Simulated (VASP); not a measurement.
# KNbO3 (P4mm) in VASP: a series of runs, part 2 of 2

VASP 6.6.1. The steps go on from the part before.

### 5 Single point, PBE

run.py reads:

```python
from ase.calculators.vasp import Vasp
from ase.dft.bandgap import bandgap
from ase.spacegroup import crystal

atoms = crystal(
    ['Nb', 'K', 'O', 'O'],
    basis=[[0.5, 0.5, 0.5], [0.0, 0.0, 0.018], [0.0, 0.5, 0.54], [0.5, 0.5, 0.044]],
    spacegroup=99,
    setting=1,
    cellpar=[3.996, 3.996, 4.063, 90.0, 90.0, 90.0],
    primitive_cell=True,
)
calc = Vasp(
    directory='calc',
    xc='pbe',
    pp='PBE',
    setups='materialsproject',
    prec='Accurate',
    encut=520,
    ediff=1e-06,
    ismear=0,
    sigma=0.1,
    lreal=False,
    lasph=True,
    nelm=100,
    algo='Normal',
    isif=2,
    lwave=False,
    lcharg=False,
    kpts=[7, 7, 7],
    gamma=True,
)
atoms.calc = calc

print('energy (eV):', atoms.get_potential_energy())
print('free energy (eV):', atoms.get_potential_energy(force_consistent=True))
print('forces (eV/A):')
print(atoms.get_forces())
print('stress (eV/A^3, Voigt):', atoms.get_stress())
print('Fermi level (eV):', calc.get_fermi_level())
gap, top, bottom = bandgap(calc)
print('band gap (eV):', gap, 'from (spin, k, band)', top, 'to', bottom)
```

Potentials or basis: VASP PAW PBE potentials, release 64 (Nb_pv, K_sv, O).

Started as:

```console
$ python run.py
```

Standard output:

```text
energy (eV): -38.13238039
free energy (eV): -38.13238039
forces (eV/A):
[[ 0.          0.          0.4856985 ]
 [-0.         -0.         -0.02449371]
 [ 0.         -0.          0.06890738]
 [-0.         -0.          0.06890738]
 [ 0.         -0.         -0.59901956]]
stress (eV/A^3, Voigt): [-0.04204888 -0.04204888 -0.06120209 -0.         -0.         -0.        ]
Fermi level (eV): 2.03318326
band gap (eV): 1.6124000000000003 from (spin, k, band) (0, np.int64(39), np.int64(18)) to (0, np.int64(0), np.int64(19))
```

OUTCAR:

```text
ENCUT = 520.000000
   EDIFF = 1.00e-06
   GGA = PE
   PREC = Accurate
   ISIF = 2
   ISMEAR = 0
   NELM = 100
   LASPH = .TRUE.
   LREAL = .FALSE.

 ion  position               nearest neighbor table
   1  0.500  0.500  0.500-   5 1.85   4 2.00   3 2.00   4 2.00   3 2.00   5 2.21   2 3.44   2 3.44
                             2 3.44   2 3.44   2 3.52   2 3.52   2 3.52   2 3.52
   2  0.000  0.000  0.018-   3 2.79   4 2.79   3 2.79   4 2.79   5 2.83   5 2.83   5 2.83   5 2.83
                             1 3.44   1 3.44   1 3.44   1 3.44   1 3.52   1 3.52   1 3.52   1 3.52
   3  0.000  0.500  0.540-   1 2.00   1 2.00   2 2.79   2 2.79
   4  0.500  0.000  0.540-   1 2.00   1 2.00   2 2.79   2 2.79
   5  0.500  0.500  0.044-   1 1.85   1 2.21   2 2.83   2 2.83   2 2.83   2 2.83

  LATTYP: Found a simple tetragonal cell.
 ALAT       =     3.9960000000
 C/A-ratio  =     1.0167667668

  Lattice vectors:

 A1 = (   3.9960000000,   0.0000000000,   0.0000000000)
 A2 = (   0.0000000000,   3.9960000000,   0.0000000000)
 A3 = (   0.0000000000,   0.0000000000,   4.0630000000)

Analysis of symmetry for initial positions (statically):
=====================================================================
 Subroutine PRICEL returns:
 Original cell was already a primitive cell.

 Routine SETGRP: Setting up the symmetry group for a
 simple tetragonal supercell.

 Subroutine GETGRP returns: Found  8 space group operations
 (whereof  8 operations were pure point group operations)
 out of a pool of 16 trial point group operations.

The static configuration has the point symmetry C_4v.

Analysis of symmetry for dynamics (positions and initial velocities):
=====================================================================
 Subroutine PRICEL returns:
 Original cell was already a primitive cell.

 Routine SETGRP: Setting up the symmetry group for a
 simple tetragonal supercell.

 Subroutine GETGRP returns: Found  8 space group operations
 (whereof  8 operations were pure point group operations)
 out of a pool of 16 trial point group operations.

The dynamic configuration has the point symmetry C_4v.

 Subroutine INISYM returns: Found  8 space group operations
 (whereof  8 operations are pure point group operations),
 and found     1 'primitive' translations

----------------------------------------------------------------------------------------

                                     Primitive cell

  volume of cell :      64.8780

[... 93 lines left out ...]
   NELM   =    100;   NELMIN=  2; NELMDL= -5     # of ELM steps
   EDIFF  = 0.1E-05   stopping-criterion for ELM
   LREAL  =      F    real-space projection
   EDIFFG = 0.1E-04   stopping-criterion for IOM
   NSW    =      0    number of steps for IOM
   IBRION =     -1    ionic relax: 0-MD 1-quasi-New 2-CG
   NFREE  =      0    steps in history (QN), initial steepest desc. (CG)
   ISIF   =      2    stress and relaxation
   ISYM   =      2    0-nonsym 1-usesym 2-fastsym
   POTIM  = 0.5000    time-step for ionic-motion
   TEBEG  =    0.0;   TEEND  =   0.0 temperature during run
   PSTRESS=    0.0 pullay stress
   NELECT =      38.0000    total number of electrons
   NUPDOWN=      -1.0000    fix difference up-down
   EMIN   =  10.00;   EMAX   =-10.00  energy-range for DOS
   EFERMI =   0.00;   METHOD = LEGACY
   ISMEAR =     0;   SIGMA  =   0.10  broadening in eV -4-tet -1-fermi 0-gaus
   EFERMI_NEDOS =   21; number of points for ismear=-14 and -15
   IALGO  =     38    algorithm
   IMIX   =      4    mixing-type and parameters
     AMIX     =   0.40;   BMIX     =  1.00
     AMIX_MAG =   1.60;   BMIX_MAG =  1.00
  volume/ion in A,a.u.               =      12.98        87.56
  Fermi-wavevector in a.u.,A,eV,Ry     =   1.369736  2.588425 25.526922  1.876176
  Thomas-Fermi vector in A             =   2.495585
   LORBIT       =      0    0 simple, 1 ext, 2 COOP (PROOUT), +10 PAW based schemes
   GGA     = PE    functional components
   LHFCALC =     F    Hartree Fock is set to
   AEXX    =    0.0000 exact exchange contribution
   IVDW    =     0    specifies the selected vdW correction
   LEPSILON=     F    determine dielectric tensor
   LRPA    =     F    only Hartree local field effects (RPA)
 non-spin polarized calculation
 Gauss-broadening in eV      SIGMA  =   0.10
  energy-cutoff  :      520.00
  volume of cell :       64.88
 maximum number of plane-waves:      1771
 NGX is ok and might be reduce to    30
   NGX = 15   NGY = 15   NGZ = 15

 number of electron      37.9999992 magnetization

 Free energy of the ion-electron system (eV)
  ---------------------------------------------------
  ext. energy  EPLUGINS =         0.00000000
  ---------------------------------------------------
  free energy    TOTEN  =       -38.13238039 eV

  energy without entropy =      -38.13238039  energy(sigma->0) =      -38.13238039

 E-fermi :   2.0332     XC(G=0): -10.7032

 val. band max:        1.5106129707   @ k =   0.4286   0.4286   0.4286
 cond. band min:       3.1229895105   @ k =   0.0000   0.0000   0.0000
 fundamental gap:      1.6123765398
 Fermi energy:         2.0331832571

 k-point     1 :       0.0000    0.0000    0.0000
  band No.  band energies     occupation
      1     -29.5833      2.00000
      2     -29.4452      2.00000
      3     -29.4452      2.00000
      4     -25.8699      2.00000
      5     -15.6520      2.00000
      6     -15.1906      2.00000
[... 613 lines left out ...]
     22       6.1509      0.00000
     23       8.0853      0.00000

 [... further k-points ...]
[... 5 lines left out ...]
  --------------------------------------------------------------------------------------
  -------------------------------------------------------------------------------------
  Total        2.7280480      2.7280480      3.9706702      0.0000000     -0.0000000      0.0000000
  in kB       67.3697296     67.3697296     98.0565516      0.0000000     -0.0000000      0.0000000
  external PRESSURE =      77.5986703 kB  Pullay stress =       0.0000000 kB

 VOLUME and BASIS-vectors are now :
 -----------------------------------------------------------------------------
  energy-cutoff  :      520.00
  volume of cell :       64.88
      direct lattice vectors                 reciprocal lattice vectors
     3.996000000  0.000000000  0.000000000     0.250250250  0.000000000  0.000000000
     0.000000000  3.996000000  0.000000000     0.000000000  0.250250250  0.000000000
     0.000000000  0.000000000  4.063000000     0.000000000  0.000000000  0.246123554

 POSITION                                       TOTAL-FORCE (eV/Angst)
 -----------------------------------------------------------------------------------
      1.99800      1.99800      2.03150         0.000000      0.000000      0.485699
      0.00000      0.00000      0.07313        -0.000000     -0.000000     -0.024494
      0.00000      1.99800      2.19402         0.000000     -0.000000      0.068907
      1.99800      0.00000      2.19402        -0.000000     -0.000000      0.068907
      1.99800      1.99800      0.17877         0.000000     -0.000000     -0.599020
 -----------------------------------------------------------------------------------
    total drift:                                0.000000      0.000000     -0.000741

  FREE ENERGIE OF THE ION-ELECTRON SYSTEM (eV)
  ---------------------------------------------------
  free  energy   TOTEN  =       -38.1323803908 eV

  energy  without entropy=      -38.1323803908  energy(sigma->0) =      -38.13238039
```

INCAR:

```text
ENCUT = 520.000000
SIGMA = 0.100000
EDIFF = 1.00e-06
ALGO = Normal
GGA = PE
PREC = Accurate
ISIF = 2
ISMEAR = 0
NELM = 100
LASPH = .TRUE.
LCHARG = .FALSE.
LWAVE = .FALSE.
LREAL = .FALSE.
```

Wall time 48 s (1 thread of AMD EPYC 7R13 (Zen 3), shared host); peak memory 0.18 GiB.

What came out:

| Quantity | Value |
| --- | --- |
| Free energy | -38.1324 eV |
| Pressure | 7.8 GPa |
| Largest force | 0.599 eV/Å |
| Band gap on the k mesh | 1.61 eV, indirect (least direct gap 2.30 eV) |

Forces on the atoms (eV/Å):
```
Nb   0.000  0.000  0.486
K    0.000  0.000 -0.024
O    0.000  0.000  0.069
O    0.000  0.000  0.069
O    0.000  0.000 -0.599
```

Caveat: an odd mesh through Γ misses points on the zone boundary, where band edges often lie. As with any semilocal functional, this PBE gap is likely too small.

### 6 For comparison

An earlier run on the cell as given: functional PBE; potentials or basis VASP PAW PBE potentials, release 64 (Nb_sv, K_sv, O); cutoff 520 eV; k mesh 7 × 7 × 7; occupations fermi-dirac, width 0.05 eV; no spin polarisation.

- Pressure: 3.2 GPa
- Largest force: 0.189 eV/Å
- Band gap on the k mesh: 1.66 eV, indirect (least direct gap 2.42 eV)

### 7 Summary

```csv
potentials or basis,smearing,gap on the mesh (eV),pressure (GPa),largest force (eV/Å)
"VASP PAW PBE potentials, release 54 (Nb_sv, K_sv, O)",gaussian 0.02 eV,1.66,3.2,0.19
"VASP PAW PBE potentials, release 64 (Nb_pv, K_sv, O)",gaussian 0.1 eV,1.61,7.8,0.60
"VASP PAW PBE potentials, release 64 (Nb_sv, K_sv, O)",fermi-dirac 0.05 eV,1.66,3.2,0.19
```

Alike in all rows: task single point; level PBE; no spin polarisation; cell as given; k mesh 7 × 7 × 7; cutoff (eV) 520.

Caveats: an odd mesh through Γ misses points on the zone boundary, where band edges often lie.

Absolute energies hang on the potentials; compare differences alone.
